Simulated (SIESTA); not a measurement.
TaRu:

```xyz
2
Lattice="3.1870 0.0000 0.0000 0.0000 3.1870 0.0000 0.0000 0.0000 3.1870" Properties=species:S:1:pos:R:3 pbc="T T T"
Ta    1.5935    1.5935    1.5935
Ru    0.0000    0.0000    0.0000
```

| Item | Value |
| --- | --- |
| Program | SIESTA 5.4.2 |
| Task | single point |
| Functional | PBE |
| Potentials or basis | PseudoDojo 0.4 standard (PBE files) |
| Basis | DZP (energy shift 0.002 Ry) |
| Grid cutoff | 800 Ry |
| Energy shift | 0.002 Ry |
| k mesh | 8 × 8 × 8 |
| Occupations | fermi-dirac, width 0.05 eV |
| Spin | no spin polarisation |

On this cell: pressure -2.1 GPa; largest force zero by symmetry; band gap on the k mesh none (metal or under the smearing width).

The same run follows on a disturbed copy (atoms moved at random, drawn with an rms of 0.05 Å):

```
Ta Ru
1.0
     3.18700    0.00000    0.00000
     0.00000    3.18700    0.00000
     0.00000    0.00000    3.18700
Ta Ru
1 1
Direct
  0.48425 0.49952 0.50697
  0.99765 0.98340 0.00617
```

**Question.** What does the disturbed cell give?

**Answer.** The energy (extrapolated to zero smearing) moves by +5.3 meV/atom; pressure -1.8 GPa; largest force 0.325 eV/Å; band gap on the k mesh none (metal or under the smearing width).

Forces on the atoms (eV/Å):
```
Ta   0.210 -0.248 -0.013
Ru  -0.210  0.248  0.012
```

Stress tensor (GPa, compression positive):
```
-1.82 -0.17  0.00
-0.17 -1.95  0.01
 0.00  0.01 -1.53
```

Caveats: semicore shells carry a single zeta, which can move pressures by several GPa and volumes by a few percent; the basis of atomic orbitals isn't converged, which shifts pressures, moduli and gaps.

Two timed runs behind this (PBE single point; inputs of 2 atoms) needed 2 min of wall time each, on one thread of Arm Neoverse V1. Launch command of the longer: `siesta < TaRu.fdf > TaRu.out 2>&1`. The hosts were shared with other jobs.
